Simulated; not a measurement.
**Cr on a Rb site in RbBr**

Level of theory: DFT PBE, scalar-relativistic, plane waves, PAW. Run with 420 eV cutoff, 2×2×2 k-mesh, shifted by half a step, Gaussian smearing of 0.01 eV, collinear spin.

Host crystal, relaxed:

```yaml
crystal:
  lattice:
    - [0.00000, 3.50643, 3.50643]
    - [3.50643, 0.00000, 3.50643]
    - [3.50643, 3.50643, 0.00000]
  atoms:
    - { symbol: Rb, position: [0.00000, 0.00000, 0.00000] }
    - { symbol: Br, position: [0.50000, 0.50000, 0.50000] }
```

Supercell of 32 atoms, rows in host cell vectors: 1 -3 1; 1 1 -3; 1 1 1. Atoms relax at the host's cell, keeping the symmetry that the supercell leaves at the site. The cell is small, so energies carry finite-size errors of tenths of an eV. The host's Kohn–Sham gap is 4.20 eV. Atoms are taken from and returned to the elements' standard states. Charged cells are corrected for image charges with the computed static dielectric tensor (mean 5.7) and aligned with the host's potential at far atoms (alignment terms reach 0.22 eV; the program doubts the alignment in some charges, where it is up to 0.22 eV). No band-filling term is added, and the Fermi level counts from the host's valence band top.

Defect: Cr on a Rb site set at (0.000, 0.000, 0.000) of the host cell. In charge +1 some atom moved by up to 0.7 Å, so the relaxed defect can differ in kind from the start. Before relaxation its nearest neighbours are 6 Br at 3.51 Å.

```tsv
charge	E_f at the valence band top (eV)	over the neutral state (eV)	moment (μB)	largest move (Å)	atoms near the site
+1	1.87	-2.86	4.00	0.73	6 Br at 2.78 Å
0	4.73	0.00	5.00	0.40	6 Br at 3.10 Å
-1	8.81	4.08	6.00	0.12	6 Br at 3.63 Å
```

Among the charges computed the stable one is +1 at the valence band top, changing to 0 at 2.86 eV, changing to -1 at 4.08 eV. In charge +1 the cell has partly filled bands: a level of the defect may be part filled, the carrier may sit in the host's bands, or levels may cross between the k points, so transitions that involve it are doubtful.

Time and hardware: 7 of the runs behind this needed 4.5 s to 3.2 min of wall time each (median 17 s), on 1 to 4 threads of Arm Neoverse V1 or Arm Neoverse V2 (where recorded). Among them: PBE single point, 10 s on 4 threads; PBE relaxation (3 runs), 2.2 to 3.2 min each on 4 threads. Launch command of the longest: `dft run input.yaml --threads 4 --pin off --max-ram 6144MiB --backend cpu --events-out ev --progress --plain --runs-dir out`. The times give a sense of scale, and aren't a controlled comparison. Some machines were shared, and the program was a development build.
